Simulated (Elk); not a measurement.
**Deep levels in DyAl**

```xyz
2
Lattice="3.5836 0.0000 0.0000 0.0000 3.5836 0.0000 0.0000 0.0000 3.5836" Properties=species:S:1:pos:R:3 pbc="T T T"
Dy    1.7918    1.7918    1.7918
Al    0.0000    0.0000    0.0000
```

Atom numbers follow the list: Dy1, Al2.

The cell is the one relaxed in the Materials Project (mp-11843), not relaxed further here; entries there can be hypothetical.

Semilocal functionals without a Hubbard term describe localised f shells poorly; where the shell is localised, the real material differs.

Runs of this kind can end on a higher state of the open shell or of the magnetic order, so this needn't be the ground state of the method.

These are results of DFT, PBE, all-electron APW+lo, Dirac cores, scalar-relativistic bands in Elk 11.2.3 with local patches, not measurements.

The runs use a Γ-centred 8×8×8 k mesh, Fermi–Dirac smearing of 0.0272 eV, R·Kmax = 8 on the mean sphere radius, lmax = 10, spin-polarised from start moments Dy1 up, ending with a cell moment of 4.72 μB; Elk's stock basis has no local orbital for empty d or f shells, so empty levels can lie too high; no run of a second program bears this one out, and levels, gaps and moments can depend on Elk's basis and start.

Levels are Kohn–Sham eigenvalues in eV below the Fermi level. Cores are solved by the Dirac equation on point nuclei, without Breit or QED terms; the bands are scalar-relativistic. These are initial-state values: measured binding energies are usually larger (except deep s levels of the heaviest atoms), while splittings and shifts carry over better.

Dy1 (sphere radius 2.80 bohr, 64.25 e inside): 1s 53601.9, 2s 8920.4, 2p1/2 8482.9, 2p3/2 7682.6, 3s 1985.31, 3p1/2 1794.66, 3p3/2 1628.48, 3d3/2 1301.15, 3d5/2 1264.87, 4s 391.98, 4p1/2 316.77, 4p3/2 279.54, 4d3/2 155.74, 4d5/2 148.98
Al2 (sphere radius 2.20 bohr, 11.19 e inside): 1s 1505.60, 2s 102.86

Time and hardware: the Elk run behind this (2 atoms in its input) took 3.7 min of wall time on one thread (processor not recorded). The command was `OMP_NUM_THREADS=1 elk`.
